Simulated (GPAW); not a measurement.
# SiO2 (P6_322) in GPAW: single point with TB-mBJ

Aim: the single point of SiO2 with TB-mBJ.

Program: GPAW 26.7.0. These are calculated values, not measurements. Logs are shortened: lines on timing, memory, paths and dates and some standing lists are left out, and cuts for length are marked. The log counts tension as positive stress, the text compression.

### 1 The structure

Symmetry: P6_322, No. 182, hexagonal system. Conventional cell: a = 5.069 Å, b = 5.069 Å, c = 8.558 Å, α = 90.00°, β = 90.00°, γ = 120.00°. Si (site symmetry 3) is surrounded by 4 O at 1.60 to 1.61 Å. O (site symmetry 2) is surrounded by 2 Si at 1.61 Å. O (site symmetry 32) is surrounded by 2 Si at 1.60 Å.

The cell comes from a database or a generator and needn't be the stable form of this composition.

### 2 Single point, TB-mBJ

Input file run.py:

```python
from ase import Atoms
from ase.dft.bandgap import bandgap
from ase.io import write
from gpaw import GPAW, PW

atoms = Atoms(['Si', 'Si', 'Si', 'Si', 'O', 'O', 'O', 'O', 'O', 'O', 'O', 'O'],
              cell=[[5.0690738885, 0.0, 0.0],
                    [-2.5345369442, 4.3899467611, 0.0],
                    [0.0, 0.0, 8.55848854]],
              scaled_positions=[[0.3333333333, 0.6666666667, 0.4371258],
                                [0.3333333333, 0.6666666667, 0.0628742],
                                [0.6666666667, 0.3333333333, 0.5628742],
                                [0.6666666667, 0.3333333333, 0.9371258],
                                [0.421258745, 0.0, 0.0],
                                [0.3333333333, 0.6666666667, 0.25],
                                [0.6666666667, 0.3333333333, 0.75],
                                [0.0, 0.578741255, 0.5],
                                [0.578741255, 0.578741255, 0.0],
                                [0.578741255, 0.0, 0.5],
                                [0.421258745, 0.421258745, 0.5],
                                [0.0, 0.421258745, 0.0]],
              pbc=True)

calc = GPAW(mode=PW(800),
            xc='TB09',
            kpts={'size': (4, 4, 2), 'gamma': True},
            occupations={'name': 'fermi-dirac', 'width': 0.05},
            nbands=56,
            convergence={'density': 1e-05, 'energy': 1e-05},
            eigensolver='cg',
            maxiter=150,
            txt='gpaw.txt')
atoms.calc = calc
energy = atoms.get_potential_energy()
calc.write('gs.gpw')
write('result.traj', atoms)
print('Fermi level:', round(calc.get_fermi_level(), 4), 'eV')
print(f'Gap: {bandgap(calc)[0]:.4f} eV, direct: {bandgap(calc, direct=True)[0]:.4f} eV')
```

Potentials or basis: GPAW PAW data sets for LDA (gpaw-data 1.2.1), pw.

Launch:

```bash
OMP_NUM_THREADS=1 python run.py
```

gpaw.txt:

```text
___ ___ ___ _ _ _
 |   |   |_  | | | |
 | | | | | . | | | |
 |__ |  _|___|_____|  26.7.0
 |___|_|

Input parameters:
  convergence: {density: 1e-05,
                energy: 1e-05}
  eigensolver: cg
  kpts: {gamma: True,
         size: (4, 4, 2)}
  maxiter: 150
  mode: {ecut: 800.0,
         name: pw}
  nbands: 56
  occupations: {name: fermi-dirac,
                width: 0.05}
  xc: TB09

System changes: positions, numbers, cell, pbc, initial_charges, initial_magmoms

Initialize ...

species:
  Si:
    name:    Silicon
    Z:       14.0
    valence: 4
    core:    10
    charge:  0.0  # [|e|]
    compensation charges:
      type: gauss
      rc: 0.33  # [Å]
      lmax: 2
    cutoffs:
      filter: 1.86  # [Å]
      core: 2.06  # [Å]
    projectors
    | kind |    occ | energy [eV] | rcut [Å] |
    |------|--------|-------------|----------|
    |   3s |  2.000 |     -10.878 |    1.058 |
    |   3p |  2.000 |      -4.162 |    1.058 |
    |    s |        |      16.334 |    1.058 |
    |    p |        |      23.049 |    1.058 |
    |    d |        |       0.000 |    1.058 |

    Using partial waves for Si as LCAO basis

  O:
    name:    Oxygen
    Z:       8.0
    valence: 6
    core:    2
    charge:  0.0  # [|e|]
    compensation charges:
      type: gauss
      rc: 0.21  # [Å]
      lmax: 2
    cutoffs:
      filter: 1.17  # [Å]
      core: 0.83  # [Å]
    projectors
    | kind |    occ | energy [eV] | rcut [Å] |
    |------|--------|-------------|----------|
    |   2s |  2.000 |     -23.752 |    0.688 |
    |   2p |  4.000 |      -9.195 |    0.598 |
    |    s |        |       3.459 |    0.688 |
    |    p |        |      18.016 |    0.598 |
    |    d |        |       0.000 |    0.619 |

    Using partial waves for O as LCAO basis

Reference energy: -47658.117279  # eV

Spin-paired calculation

Convergence criteria:
 Maximum [total energy] change in last 3 cyles: 1e-05 eV / valence electron
 Maximum integral of absolute [dens]ity change: 1e-05 electrons / valence electron
 Maximum integral of absolute [eigenst]ate change: 4e-08 eV^2 / valence electron
 Maximum number of scf [iter]ations: 150
 (Square brackets indicate name in SCF output, whereas a 'c' in
 the SCF output indicates the quantity has converged.)

Symmetries present (total): 6

  ( 1  0  0)  ( 1  0  0)  ( 0  1  0)  ( 0  1  0)  (-1 -1  0)  (-1 -1  0)
  ( 0  1  0)  (-1 -1  0)  ( 1  0  0)  (-1 -1  0)  ( 1  0  0)  ( 0  1  0)
  ( 0  0  1)  ( 0  0 -1)  ( 0  0 -1)  ( 0  0  1)  ( 0  0  1)  ( 0  0 -1)

32 k-points: 4 x 4 x 2 Monkhorst-Pack grid + [1/8,1/8,1/4]
8 k-points in the irreducible part of the Brillouin zone
       k-points in crystal coordinates                weights
   0:     0.00000000    0.00000000    0.00000000          1/32
   1:     0.00000000    0.00000000    0.50000000          1/32
   2:     0.25000000    0.00000000    0.00000000          6/32
   3:     0.25000000    0.00000000    0.50000000          6/32
   4:     0.50000000    0.25000000    0.00000000          6/32
   5:     0.50000000    0.25000000    0.50000000          6/32
   6:     0.50000000    0.50000000    0.00000000          3/32
   7:     0.50000000    0.50000000    0.50000000          3/32

Wave functions: Plane wave expansion
  Cutoff energy: 800.000 eV
  Number of coefficients (min, max): 9766, 9825
  Pulay-stress correction: 0.000000 eV/Ang^3 (de/decut=0.000000)
  Using FFTW library
  ScaLapack parameters: grid=1x1, blocksize=None
  Wavefunction extrapolation:
    Improved wavefunction reuse through dual PAW basis

Occupation numbers: Fermi-Dirac:
  width: 0.0500  # eV

Eigensolver
   CG(niter=4, rtol=3.0e-01)

Densities:
  Coarse grid: 35*35*56 grid
  Fine grid: 70*70*112 grid
  Total Charge: 0.000000

Density mixing:
  Method: separate
  Backend: msr1
  Linear mixing parameter: 0.05
  old densities: 10
  Width of damping distribution: 1.1
  Damping of long wavelength oscillations: 20

Hamiltonian:
  XC and Coulomb potentials evaluated on a 70*70*112 grid
  Using the TB09 Exchange-Correlation functional
  External potential:
    NoExternalPotential

XC parameters: TB09 with 2 nearest neighbor stencil

Number of atoms: 12
Number of atomic orbitals: 48
Number of bands in calculation: 56
Number of valence electrons: 64
Bands to converge: occupied

... initialized

Initializing position-dependent things.

Density initialized from atomic densities
Creating initial wave functions:
  48 bands from LCAO basis set
  8 bands from random numbers

                  Si

                  O

                  Si
         O   SiO
                  O
             O

             Si
         O      O
                O

Atomic positions and initial magnetic moments

Positions:
   0 Si    -0.000000    2.926631    3.741136    ( 0.0000,  0.0000,  0.0000)
   1 Si    -0.000000    2.926631    0.538108    ( 0.0000,  0.0000,  0.0000)
   2 Si     2.534537    1.463316    4.817352    ( 0.0000,  0.0000,  0.0000)
   3 Si     2.534537    1.463316    8.020380    ( 0.0000,  0.0000,  0.0000)
   4 O      2.135392    0.000000    0.000000    ( 0.0000,  0.0000,  0.0000)
   5 O     -0.000000    2.926631    2.139622    ( 0.0000,  0.0000,  0.0000)
   6 O      2.534537    1.463316    6.418866    ( 0.0000,  0.0000,  0.0000)
   7 O     -1.466841    2.540643    4.279244    ( 0.0000,  0.0000,  0.0000)
   8 O      1.466841    2.540643    0.000000    ( 0.0000,  0.0000,  0.0000)
   9 O      2.933682    0.000000    4.279244    ( 0.0000,  0.0000,  0.0000)
  10 O      1.067696    1.849303    4.279244    ( 0.0000,  0.0000,  0.0000)
  11 O     -1.067696    1.849303    0.000000    ( 0.0000,  0.0000,  0.0000)

Unit cell:
           periodic     x           y           z      points  spacing
  1. axis:    yes    5.069074    0.000000    0.000000    35     0.1254
  2. axis:    yes   -2.534537    4.389947    0.000000    35     0.1254
  3. axis:    yes    0.000000    0.000000    8.558489    56     0.1528

  Lengths:   5.069074   5.069074   8.558489
  Angles:   90.000000  90.000000 120.000000

Effective grid spacing dv^(1/3) = 0.1405

iter:   1  3754.353656
iter:   2  3802.272535   +1.26  -0.59
iter:   3  3793.929082   +0.57  -0.87
iter:   4  3814.686860   -0.12  -0.80
iter:   5  3831.714894   -0.09  -1.02
iter:   6  3845.619029   -0.43  -1.22
iter:   7  3848.927339   -1.35  -1.46
iter:   8  3849.029480   -1.49  -1.65
iter:   9  3851.489155   -1.93  -1.66
iter:  10  3855.438841   -1.16  -1.78
iter:  11  3855.300192   -0.94  -2.02
[... 29 lines left out ...]
iter:  41  3862.071483   -4.86  -3.44
iter:  42  3862.108986   -5.03  -3.66
iter:  43  3862.002352   -4.37  -3.57
iter:  44  3861.909356   -5.05  -3.77
iter:  45  3861.842365   -4.11  -4.10
iter:  46  3861.775376   -5.59  -4.03
iter:  47  3861.815433   -5.59  -4.34
iter:  48  3861.814914   -4.74  -4.44
iter:  49  3861.836193   -6.22  -4.38
iter:  50  3861.833695   -6.90  -4.94
iter:  51  3861.835142   -5.96  -5.64c
iter:  52  3861.823600   -7.15  -5.56c
iter:  53  3861.829698   -6.63  -5.48c
iter:  54  3861.825218   -6.87  -5.40c
iter:  55  3861.825185   -7.15  -5.66c
iter:  56  3861.824176   -7.95c -5.58c
iter:  57  3861.823515   -8.04c -6.47c
iter:  58  3861.824340   -8.77c -6.39c
iter:  59  3861.824279   -9.57c -6.31c
iter:  60  3861.824086c  -9.46c -6.23c

Converged after 60 iterations.

Dipole moment: (-0.000000, 0.000000, -0.000000) |e|*Ang

Energy contributions relative to reference atoms: (reference = -47658.117279)

Kinetic:        +15.115150
Potential:      +25.116556
External:        +0.000000
XC:            +3824.834564
Entropy (-ST):   -0.000000
Local:           -3.242184
SIC:             +0.000000
--------------------------
Free energy:   +3861.824086
Extrapolated:  +3861.824086

Showing only first 2 kpts
 Kpt  Band  Eigenvalues  Occupancy
  0    30      0.97084    2.00000
  0    31      0.97084    2.00000
  0    32     10.17710    0.00000
  0    33     11.75888    0.00000

  1    30      0.83804    2.00000
  1    31      0.83804    2.00000
  1    32     10.88955    0.00000
  1    33     10.88955    0.00000

Fermi level: 2.18134

Gap: 9.199 eV
Transition (v -> c):
  (s=0, k=6, n=31, [0.50, 0.50, 0.00]) -> (s=0, k=0, n=32, [0.00, 0.00, 0.00])
Direct/indirect transitions are different
Direct gap: 9.206 eV
Transition at: (s=0, k=0, n=31, [0.00, 0.00, 0.00])
Writing to gs.gpw (mode='')
```

stdout:

```text
Fermi level: 2.1813 eV
Gap: 9.1986 eV, direct: 9.2063 eV
```

Wall time 12 min (1 thread of Arm Neoverse V2, shared host); peak memory 0.46 GiB.

What came out:

```yaml
Band_gap_on_the_k_mesh: 9.20 eV, indirect (least direct gap 9.21 eV)
```

Caveat: a model potential gives levels but no total energy; the PAW data sets were made with another functional, which shifts forces and pressure a little.

### 3 The reference run

An earlier run on the cell as given: functional PBE; potentials or basis GPAW PAW data sets (gpaw-data 1.2.1); cutoff 800 eV; basis pw; k mesh 6 × 6 × 3; occupations fermi-dirac, width 0.05 eV; no spin polarisation.

- Pressure: 7.0 GPa
- Largest force: 0.453 eV/Å
- Band gap on the k mesh: 5.64 eV, indirect (least direct gap 5.65 eV)
